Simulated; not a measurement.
Write a Python script for the program, Python API that makes a point defect in a supercell of BeAu3, space group Pm-3m. Level of theory (first run): PBE, PAW, cutoff 571 eV, 2×2×4 k-points, Fermi-Dirac smearing of 0.1 eV.

```yaml
crystal:
  lattice:
    - [4.01171, 0.00000, 0.00000]
    - [0.00000, 4.01171, 0.00000]
    - [0.00000, 0.00000, 4.01171]
  atoms:
    - { symbol: Be, position: [0.00000, 0.00000, 0.00000] }
    - { symbol: Au, position: [0.00000, 0.50000, 0.50000] }
    - { symbol: Au, position: [0.50000, 0.00000, 0.50000] }
    - { symbol: Au, position: [0.50000, 0.50000, 0.00000] }
```

`beau3.py`:
```python
"""A vacancy in a supercell of BeAu3, against the perfect cell."""

import warnings

import dft as az
import numpy as np


def main() -> None:
    warnings.simplefilter("ignore", az.DeckWarning)

    lattice = az.Lattice.of(
        (4.01171, 0.0, 0.0),
        (0.0, 4.01171, 0.0),
        (0.0, 0.0, 4.01171),
    )
    sites = [
        ("Be", (0.0, 0.0, 0.0)),
        ("Au", (0.0, 0.5, 0.5)),
        ("Au", (0.5, 0.0, 0.5)),
        ("Au", (0.5, 0.5, 0.0)),
    ]
    xtal = az.Crystal(lattice=lattice)
    for symbol, position in sites:
        xtal = xtal.atom(symbol, position)
    host = xtal.supercell(2, 2, 1)
    defective = host.vacancy("Au", at=(0.0, 0.5, 0.5))

    def settled(structure):
        return (
            structure.calculation()
            .functional("PBE")
            .basis(21 * az.Ha)
            .kpoints(spacing=0.5)
            .occupations(az.OccupationsMethod.FERMI_DIRAC, width=0.1)
            .band_table()
        )


    perfect = settled(host).run(threads=1, pin="off").report
    setup = settled(defective).forces()
    out = setup.run(threads=1, pin="off")
    r = out.report

    n_host, n_defect = len(perfect["lattice"]["sites"]), len(r["lattice"]["sites"])
    print(f"perfect cell: {n_host} atoms, F = {perfect['free_energy_ev']:.4f} eV")
    print(f"defect cell:  {n_defect} atoms, F = {r['free_energy_ev']:.4f} eV")
    # chemical potentials are still to be added to this difference
    print(f"difference {r['free_energy_ev'] - perfect['free_energy_ev']:.4f} eV (no chemical potentials)")

    pull = np.linalg.norm(r["forces_ev_ang"], axis=1)
    for atom in np.argsort(-pull)[:5]:
        print(f"force on {out.lattice.sites[atom].symbol}{atom}: {pull[atom]:.3f} eV/A")


if __name__ == "__main__":
    main()
```

Running `python beau3.py` prints:
```text
perfect cell: 16 atoms, F = -158162.0784 eV
defect cell:  15 atoms, F = -145011.8278 eV
difference 13150.2506 eV (no chemical potentials)
force on Au2: 0.753 eV/A
force on Au10: 0.753 eV/A
force on Au1: 0.648 eV/A
force on Au13: 0.648 eV/A
force on Au5: 0.648 eV/A
```

Absolute energies stand on the zero of these potentials, so only differences at equal settings mean something. A total without «per atom» is that of the whole cell that was run. For a metal this k-point mesh is coarse: on a finer one energies can move by several to tens of meV an atom and pressures by half a GPa or more, differences at one mesh by less. The atoms stand at ideal sites; relaxing them can change energy and levels by an eV or more. The difference holds no chemical potentials. Errors of mesh and smearing per atom add up over the supercell, so the energy can be off by tenths of an eV. Spin-orbit coupling, which matters for elements this heavy, is left out. This cell is a computed structure, which may not be the phase found in nature. The supercell is small, so the defect meets its images and the energies aren't those of an isolated defect; a partly filled defect level may also lower its energy by spin or distortion. For a charged cell the difference holds no correction, alignment or term for the electrons' reservoir. Finished in 67 s on 1 thread of Arm Neoverse V1, on a shared host, peak memory 0.95 GiB.
